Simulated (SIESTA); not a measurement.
Runs of SIESTA 5.4.2 on WSeS. The cell holds a slab with vacuum, 6 atoms: a = 3.248 Å, b = 3.248 Å, c = 22.773 Å, α = 90.00°, β = 90.00°, γ = 120.00°. 

```tsv
task	level	potentials or basis	cell	k mesh	gap on the mesh (eV)	largest force (eV/Å)
band structure	LDA	PseudoDojo 0.4 standard (LDA files), DZP (energy shift 0.003 Ry; two zetas on semicore shells)	as given	9 × 9 × 2	0.87	(a)
band structure	PBEsol	PseudoDojo 0.4 standard (PBEsol files), DZP (energy shift 0.003 Ry; two zetas on semicore shells)	as given	9 × 9 × 2	0.85	0.84
single point	PBEsol	PseudoDojo 0.4 standard (PBEsol files), DZP (energy shift 0.003 Ry; two zetas on semicore shells)	as given	9 × 9 × 2	0.85	0.84
single point	PBEsol	PseudoDojo 0.4 standard (PBEsol files), DZP (energy shift 0.003 Ry; two zetas on semicore shells)	atoms moved at random, drawn with an rms of 0.05 Å	9 × 9 × 2	0.60	3.28
```

Alike in all rows: no spin polarisation; smearing fermi-dirac 0.05 eV; grid cutoff 800 Ry; energy shift 0.003 Ry.

**Question.** Fill in the values left out.

**Answer.** (a) 0.58.

Caveats: spin-orbit coupling is left out, which moves the levels of the heavy elements; the basis of atomic orbitals isn't converged, which shifts pressures, moduli and gaps.

A k mesh can miss the band edges, and the runs leave out spin-orbit coupling on Se, W.

Wall times with 6 atoms in the input: PBEsol band structure, 86 s on one thread of Intel Xeon 6975P-C (Granite Rapids); PBEsol single point (2 runs), 86 to 92 s each on one thread of Intel Xeon 6975P-C (Granite Rapids); LDA band structure, 2.4 min on one thread of Intel Xeon Platinum 8259CL (Skylake/Cascade Lake). The times give a sense of scale, and aren't a controlled comparison. The hosts were shared with other jobs.
